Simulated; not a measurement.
## Point defect: Te on a S site in ZrS3

Theory: DFT PBE+D3(BJ), scalar-relativistic, plane waves, PAW. (420 eV cutoff, 2×2×2 k-mesh, shifted by half a step, Gaussian smearing of 0.01 eV, collinear spin in charge +1, -1 alone)

Host crystal, relaxed:

```
Zr S
1.0
     5.08551    0.00000    0.02186
     0.00000    3.60947    0.00000
    -1.12838    0.00000    8.82803
Zr S
2 6
Cartesian
  0.7006 2.7071 5.8006
  3.2565 0.9024 3.0493
  4.2847 2.7071 1.4691
  -0.3276 0.9024 7.3808
  0.7077 0.9024 3.9264
  3.2495 2.7071 4.9235
  1.7564 0.9024 7.3443
  2.2008 2.7071 1.5056
```

Supercell of 32 atoms, rows in host cell vectors: 1 -2 0; 1 2 0; 0 0 1. Atoms relax at the host's cell from a start displaced at random by 0.05 Å near the defect, so other minima may exist. The cell is small, so energies carry finite-size errors of tenths of an eV. The host's Kohn–Sham gap is 1.03 eV. Atoms are taken from and returned to the elements' standard states. Charged cells are corrected for image charges with the computed static dielectric tensor (mean 11.2) and aligned with the host's potential at far atoms (alignment terms reach 0.46 eV; the program doubts the alignment in some charges, where it is up to 0.46 eV). No band-filling term is added, and the Fermi level counts from the host's valence band top.

Spin-orbit coupling is left out, which matters for the bands and energies of heavy elements. Starting moments were lost in some runs.

Defect: Te on a S site at (0.879, 0.750, 0.164) of the host cell.

(1) What is the formation energy of the neutral defect?

(2) Does the neutral defect carry a moment, and how do its surroundings relax?

(3) Charges +1, 0, -1 were computed. Which is stable where in the gap?

Answers

(1) 0.75 eV.

(2) The neutral run had no spin polarisation, so a moment wasn't tested. The nearest neighbours before are 1 S at 2.08 Å; after relaxation the atoms near the site are 1 S at 2.43 Å, 1 S at 2.91 Å, 2 Zr at 2.93 Å; the largest move is 0.41 Å.

(3) Among the charges computed the stable one is 0 at the valence band top, changing to -1 at 0.88 eV. In charge +1 the extra carrier would gain by moving to a band edge of the host, so it isn't bound in the gap. In charge +1, -1 the cell has partly filled bands: a level of the defect may be part filled, the carrier may sit in the host's bands, or levels may cross between the k points, so transitions that involve it are doubtful. Without the alignment that the program doubts, the level (0/-1) would lie at 1.34 eV, outside the gap, so these runs don't decide whether the defect changes charge there. Other sites of the defect weren't tried. Levels between neighbouring charges: (+1/0) -0.01 eV, (0/-1) 0.88 eV.

Cost: 4 runs of about 42 core-minutes in all, on Oxide Virtual Turin-like Processor (Zen 5) (shared hosts).